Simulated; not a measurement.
**Two states of GdSe**

```
Gd Se
1.0
     0.00000    2.86960    2.86960
     2.86960    0.00000    2.86960
     5.73921    5.73921    0.00000
Gd Se
2 2
Direct
  0.00000 0.00000 0.00000
  0.00000 0.00000 0.50000
  0.50000 0.50000 0.25000
  0.50000 0.50000 0.75000
```

Method: PBE, with U_eff = 2.78 eV on Gd f (all-electron-ortho-atomic projectors); PAW, plane waves to 420 eV, 6×6×3 Γ-centred mesh, gaussian occupations (width 0.1015 eV), atoms fixed.

State A: Gd1 up, Gd2 up (collinear spin). State B: Gd1 down, Gd2 up (collinear spin).

**Question.** Compare the two self-consistent states.

**Answer.** State B is lower by 18.4 meV an atom at zero smearing.

```json
{"state": "A", "free energy (meV/atom)": "18.1", "largest moment in a small sphere (μB)": "6.97", "net moment (μB/cell)": "14.12", "gap on mesh (eV)": "metal", "pressure (GPa)": "4.2", "largest force (eV/Å)": "0.00"}
{"state": "B", "free energy (meV/atom)": "0.0", "largest moment in a small sphere (μB)": "7.03", "net moment (μB/cell)": "0.00", "gap on mesh (eV)": "metal", "pressure (GPa)": "4.2", "largest force (eV/Å)": "0.00"}
```

Origin: a database entry at a rescaled volume. Caveats: the k mesh is coarse if the cell is a metal.

Timing: of two timed runs behind this (inputs of 4 atoms), the shorter took 44 s of wall time and the longer 75 s, on one thread (processor not recorded). The program was a development build.
